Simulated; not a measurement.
Ge under changes of volume

One of the cells (22.639 Å³/atom); the others are scaled copies at fixed shape and fractional positions:

```xyz
2
Lattice="0.0000 2.8289 2.8289 2.8289 0.0000 2.8289 2.8289 2.8289 0.0000" Properties=species:S:1:pos:R:3 pbc="T T T"
Ge    4.2434    4.2434    4.2434
Ge    2.8289    2.8289    2.8289
```

```yaml
Program: an electronic-structure code
Functional: r2SCAN
Potentials_or_basis: all-electron LAPW, scalar-relativistic
Cutoff: 316 eV (chosen from the basis error)
Basis_error_allowed: 0.001 eV/atom
k_mesh: 8 × 8 × 8
Occupations: fermi-dirac, width 0.05 eV
Spin: no spin polarisation
```

```tsv
volume (Å³/atom)	energy over the lowest point (meV/atom)	pressure (GPa)	gap on the mesh (eV)
21.281	?	?	?
21.733	12.95	4.0	0.61
22.186	4.09	2.3	0.53
22.639	0.00	0.7	0.45
23.092	0.19	-0.7	0.26
23.545	4.12	-2.0	none
23.997	11.19	-3.0	none
```

Task: What does the run at 21.281 Å³/atom give?

Result: Energy over the lowest point 27.12 meV/atom; pressure 6.0 GPa; gap on the mesh 0.68 eV.

Worked out: A Birch-Murnaghan fit of order 3 (a polynomial in V^(-2/3)) to the other rows has its minimum at 22.84 Å³/atom with B0 = V·E''(V) = 71 GPa and B' = 5.8. It gives 27.34 meV/atom at 21.281 Å³/atom, against the run's 27.12, and -dE/dV = 6.2 GPa, against 6.0.

Energies are extrapolated to zero smearing.

A mesh can miss the band edges. Spin-orbit coupling on Ge is left out.

A gap of «none» marks a metal or a gap under the smearing width.

Timing: 7 timed runs behind this (r2SCAN single point; inputs of 2 atoms) took 21 to 25 s of wall time each (median 22 s), on one thread of Intel Xeon at 2.5 GHz (Skylake/Cascade Lake). Launch command: `dft run input.yaml --threads 1 --pin off --max-ram 3072MiB --backend cpu --events-out ev --progress --plain --runs-dir out`. The hosts were shared, so the times are rough. The program was a development build.
